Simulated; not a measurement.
WO2: how the occupation rule moves the results

Theory: DFT PBEsol, scalar-relativistic, plane waves, PAW.

```
W O
1.0
     3.21256    0.00000    0.00000
     0.00000    4.83701    0.00000
    -3.17788    0.00000    4.80445
W O
2 4
Direct
  0.00000 0.50000 0.00000
  0.00000 0.00000 0.50000
  0.70766 0.69774 0.20405
  0.29234 0.19774 0.29595
  0.29234 0.30226 0.79595
  0.70766 0.80226 0.70405
```

```
plane-wave cutoff : 420 eV
Γ-centred k-mesh  : 14×8×8
spin treatment    : unpolarised
```

The atoms are held and the occupation rule is swept. Energies are extrapolated to zero smearing and count from the reference run, 14×8×8 Γ-centred mesh, Gaussian smearing 0.1 eV. The cell isn't necessarily relaxed at this level. Spin–orbit coupling is left out. Pressure is positive in compression.

```tsv
rule, width (eV)	ΔE (meV/atom)	ΔF, free energy (meV/atom)	P (GPa)	largest change of a force component (eV/Å)
Gaussian 0.1	0.00	0.00	-25.82	0.000
Gaussian 0.02	0.04	2.22	-25.86	0.011
Gaussian 0.2	-0.22	-6.56	-25.70	0.010
Gaussian 0.5	-0.96	-51.1	-24.80	0.106
Fermi–Dirac 0.02	0.05	1.70	-25.85	0.007
Fermi–Dirac 0.2	-1.88	-53.4	-24.79	0.106
Methfessel–Paxton 0.01	0.04	2.30	-25.86	0.012
Methfessel–Paxton 0.02	0.04	2.31	-25.86	0.012
Methfessel–Paxton 0.05	0.06	2.33	-25.86	0.011
Methfessel–Paxton 0.2	-0.13	2.06	-25.87	0.009
cold 0.3	-0.24	1.35	-25.85	0.001
cold 0.5	1.75	-2.79	-25.55	0.042
tetrahedron	-0.29	1.98	-25.89	0.013
```

Cost: 13 runs of about 8.3 core-minutes in all, on Intel Xeon Processor @ 2.70GHz (shared hosts).